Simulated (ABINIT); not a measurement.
Crystal: MgRh.

```
Rh Mg
1.0
     3.09920    0.00000    0.00000
     0.00000    3.09920    0.00000
     0.00000    0.00000    3.09920
Rh Mg
1 1
Direct
  0.50000 0.50000 0.50000
  0.00000 0.00000 0.00000
```

| Property | Result |
| --- | --- |
| Program | ABINIT 10.8.3 (patched build) |
| Task | single point |
| Functional | PBE |
| Potentials or basis | JTH PAW PBE v2.0 |
| Cutoff | 517 eV |
| k mesh | 9 × 9 × 9 |
| Occupations | fermi-dirac, width 0.05 eV |
| Spin | no spin polarisation |

On this cell: pressure 2.3 GPa; largest force zero by symmetry; band gap on the k mesh none (metal or under the smearing width).

The same run follows on a disturbed copy (atoms moved at random, drawn with an rms of 0.05 Å):

```
Rh Mg
1.0
     3.09920    0.00000    0.00000
     0.00000    3.09920    0.00000
     0.00000    0.00000    3.09920
Rh Mg
1 1
Direct
  0.49260 0.53050 0.50730
  0.00880 0.01840 0.99993
```

Problem. What does the disturbed cell give?

Solution. The energy (extrapolated to zero smearing) moves by +6.6 meV/atom; pressure 2.5 GPa; largest force 0.393 eV/Å; band gap on the k mesh none (metal or under the smearing width).

Forces on the atoms (eV/Å):
```
Rh   0.296 -0.221 -0.135
Mg  -0.296  0.221  0.135
```

Stress tensor (GPa, compression positive):
```
 2.45 -0.17 -0.12
-0.17  2.48  0.08
-0.12  0.08  2.55
```

Time and hardware: of two timed runs behind this (PBE single point; inputs of 2 atoms), the shorter took 16 s of wall time and the longer 2.1 min, on one thread of Intel Xeon Platinum 8375C (Ice Lake). Launch command: `abinit run.abi > log 2>&1`. The hosts were shared with other jobs.
